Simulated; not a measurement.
Notes on LiIrF6

```
Li Ir F
1.0
     2.55053    4.41765    0.00000
    -2.55053    4.41765    0.00000
    -2.55053    1.47255    4.57752
Li Ir F
1 1 6
Direct
  0.50000 0.00000 0.50000
  0.00000 0.00000 0.00000
  0.23800 0.12480 0.76090
  0.63720 0.47710 0.76090
  0.88570 0.87630 0.76090
  0.76200 0.87520 0.23910
  0.36280 0.52290 0.23910
  0.11430 0.12370 0.23910
```

Method: PBE, no spin polarisation; PAW, plane waves to 420 eV, 6×6×6 Γ-centred mesh, fermi-dirac occupations (width 0.1 eV), atoms fixed.

Formation energy: -1.87 eV an atom against the elements' usual phases (free molecules for gases, crystals otherwise, with no correction for O₂ or N₂), so it is bound against them; other compounds may still compete. Relaxing would lower it.
Charges: Bader charges in e: Li +0.92, Ir +2.39, F -0.55. In the mean Ir gives up most and F takes most.
Stress: The pressure is 3.6 GPa (compression positive), so with the atoms held at these fractions the cell would first expand.
At the Fermi level: It is a metal, with about 12 states/eV a cell as the mean within 0.25 eV of the Fermi level, mostly Ir d (56 %) and F p (42 %).
Forces: The largest is on F5 (and as large on other atoms): 0.49 eV/Å, components (0.14, -0.37, -0.29). It makes 177° with the line to a nearest neighbour, Ir2 at 1.89 Å, pointing away from it.

Origin: a database entry at a rescaled volume. Caveats: many states at the Fermi level without spin polarisation, so a magnetic state may lie lower; the Fermi level lies in a narrow band between gaps, which spin or distortion may split; correlation that this level lacks may open a gap in such a compound.

Run time: the run behind this (8 atoms in its input) took 56 s of wall time on one thread (processor not recorded). The program was a development build.
